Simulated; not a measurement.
A sound run on NiO2 (R-3m), default search for lower states (DFT, PBE, PAW with the program's default frozen-core files, scalar-relativistic):

```yaml
crystal:
  lattice:
    - [1.4021288975, 0.8095194964, 6.9742947559]
    - [-1.4021288975, 0.8095194964, 6.9742947559]
    - [0.0, -1.6190389928, 6.9742947559]
  atoms:
    - { symbol: Ni, position: [0.0, 0.0, 0.0], spin: 1.5 }
    - { symbol: O, position: [0.621211, 0.621211, 0.621211] }
    - { symbol: O, position: [0.378789, 0.378789, 0.378789] }
magnetization:
  spin_polarized: true
kpoints:
  mp_grid: { grid: [10, 10, 10] }
scf:
  occupations: { method: fermi_dirac, width: 0.02 }
  lower_state_search: light
hamiltonian:
  xc: pbe
  pseudopotentials: { kind: paw }
output:
  forces: true
  stress: true
  eigenvalues: true
```

It converged in 13 iterations. The moments died out: the run ends unmagnetised. Pressure 0.86 GPa.

The input is then changed, output keys apart:

```diff
+  mixing: { preconditioner: kerker }
```

What happens?

The run converged. Free energy -6971.7595 eV against -6971.7595 eV, cell moment 0.00 μB, pressure 0.86 GPa. The change did no harm here: the energy is that of the sound run to 1 meV per atom.
```
basis.fft_grid_basis auto: the FFT boxes are laid along the combinations [[1, 0, -1], [0, 1, -1], [0, 0, 1]] of the cell's own vectors, 2.804, 2.804 and 7.160 Å long. The dense box has 20×20×48 points. Along the cell's own vectors, as sized, it would have 48×48×48, 5.76 times as many. Of the 12 symmetry operations that the crystal satisfies within crystal.symmetry.tolerance (time reversal apart; o …
Engine: dft
Pseudopotentials: kind: paw
Pseudopotential: Ni, paw, valence charge 18, recommended cutoff 420 eV (normal), Ni.paw
Pseudopotential: O, paw, valence charge 6, recommended cutoff 420 eV (normal), O.paw
Functional definition: PBE
  parameter kappa = 0.804
  parameter beta = 0.06672455060314922
  exchange = pbe_x(kappa = kappa, mu = beta*pi^2/3)
  correlation = pbe_c(beta = beta)
Crystal: 3 atoms, lattice volume = 47.497 Å³
Basis set: ecut = 420 eV, 941 PW (Γ), FFT grids on a1−a3, a2−a3, a3, exchange–correlation on 40×40×96 points (8 copies of the dense FFT grid, shifted against one another)
Bands: 20, of which v1, the nominal top of the filled ones, is band 15 counted from 1 (14 counted from 0)
Symmetry: 12 space group operations
Space group: R-3m (ITA 166), of the structure as read, at distance tolerance 3.6e-5 Å
Magnetic group: BNS 166.97 (UNI 1327), of the structure as read, at distance tolerance 3.6e-5 Å
k-points: 116 of 1000
Non-local potential: Ni, projectors of the file, l = 0: 3, l = 1: 2, l = 2: 3, l = 3: 1
[...]
  E_smearing   = -0.000000  (= −TS)
  E_closure    = 0.000000  (closes the sum)
  Σ components = -6971.759533   (vs F -6971.759533, Δ=0.00e0)
--- Forces (eV/Å), atoms counted from 1 ---
  atom   1  Ni    -0.00000000     0.00000000    -0.00000000
  atom   2  O      0.00000000     0.00000000     0.02896775
  atom   3  O      0.00000000    -0.00000000    -0.02896775
  max |Σ_I F_I| component: 3.47e-18 eV/Å
--- Stress (GPa, compression-positive) ---
        1.396999       0.000000       0.000000
        0.000000       1.396999      -0.000000
        0.000000      -0.000000      -0.213158
  P = ⅓ Tr σ = 0.8603 GPa (8.603 kbar)
--- Band table (eV; the first three rows and the last of 232) ---
  k-point 0 ↑: bands = ["-102.1021", "-62.5300", "-62.5300", "-62.2657", "-17.3960", "-15.1375", "-3.3094", "-3.3094", "-3.3053", "-0.0107", "-0.0107", "0.7371", "1.0367", "1.0367", "1.8065", "4.3334", "4.3334", "8.8218", "12.3302", "12.4484"]
  k-point 1 ↑: bands = ["-102.1017", "-62.5347", "-62.5311", "-62.2650", "-17.2677", "-15.1408", "-3.3901", "-3.2289", "-3.1703", "-0.4170", "-0.2659", "0.8211", "0.9728", "1.2086", "1.8915", "4.0120", "4.2616", "9.1642", "12.5785", "12.8733"]
  k-point 2 ↑: bands = ["-102.1006", "-62.5469", "-62.5341", "-62.2632", "-16.9111", "-15.1566", "-3.5275", "-3.0187", "-2.8195", "-1.4182", "-0.6707", "0.6700", "1.3071", "1.3388", "1.8279", "3.3961", "4.1413", "10.0410", "13.2722", "13.8183"]
  k-point 115 ↓: bands = ["-102.1021", "-62.5300", "-62.5300", "-62.2657", "-17.3957", "-15.1382", "-3.3094", "-3.3094", "-3.2917", "-0.0107", "-0.0107", "0.6811", "1.0369", "1.0369", "1.8243", "4.3333", "4.3333", "9.5786", "10.4344", "13.4215"]
```

Time and hardware: of two timed runs behind this (inputs of 3 atoms), the shorter took 6.5 s of wall time and the longer 6.7 s, on 2 threads of Intel Xeon Platinum 8488C (Sapphire Rapids). Launch command: `dft run input.yaml --threads 2 --pin off --max-ram 6144MiB --backend cpu --events-out ev --progress --plain --runs-dir out`. The hosts were shared, so the times are rough. The program was a development build.
